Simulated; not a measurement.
## TiW under changes of volume

One of the cells (16.055 Å³/atom); the others are scaled copies at fixed shape and fractional positions:

```
CELL_PARAMETERS angstrom
1.59373 -2.25463 0.00000
1.59373 2.25463 0.00000
0.00000 0.00000 4.46812
ATOMIC_POSITIONS crystal
W 0.50000 0.50000 0.50000
Ti 0.00000 0.00000 0.00000
```

The cell comes from a database or a generator and needn't be the stable form of this composition.

```yaml
Program: an electronic-structure code
Functional: HSE06
Potentials_or_basis: built-in PAW
Cutoff: "420 eV (not typed: the program's choice for these potentials)"
k_mesh: 6 × 6 × 4
Occupations: fermi-dirac, width 0.05 eV
Spin: no spin polarisation
```

```tsv
volume (Å³/atom)	energy over the lowest point (meV/atom)	pressure (GPa)
15.092	38.19	14.1
15.413	15.36	8.7
15.734	2.90	3.8
16.055	0.00	-0.7
16.376	?	?
16.697	19.48	-8.5
17.018	40.17	-11.8
```

Task: What does the run at 16.376 Å³/atom give?

Result: Energy over the lowest point 5.81 meV/atom; pressure -4.8 GPa.

Worked out: A Birch-Murnaghan fit of order 3 (a polynomial in V^(-2/3)) to the other rows has its minimum at 16.00 Å³/atom with B0 = V·E''(V) = 219 GPa and B' = 3.8 at fixed shape and positions, which overstates the stiffness. It gives 5.81 meV/atom at 16.376 Å³/atom, against the run's 5.81, and -dE/dV = -4.9 GPa, against -4.8.

Energies are extrapolated to zero smearing.

Caveats: all runs use coarse meshes; the PAW data sets come from PBE, with cores solved anew for the run's functional, which leaves a small shift of forces and pressure; the thresholds are loose for stress.

Timing: 7 timed runs behind this (HSE06 single point; inputs of 2 atoms) needed 16 to 47 s of wall time each (median 23 s), on one NVIDIA H100 GPU, with 2 threads of AMD EPYC 7R13 (Zen 3). The hosts were shared, so the times are rough. The program was a development build.
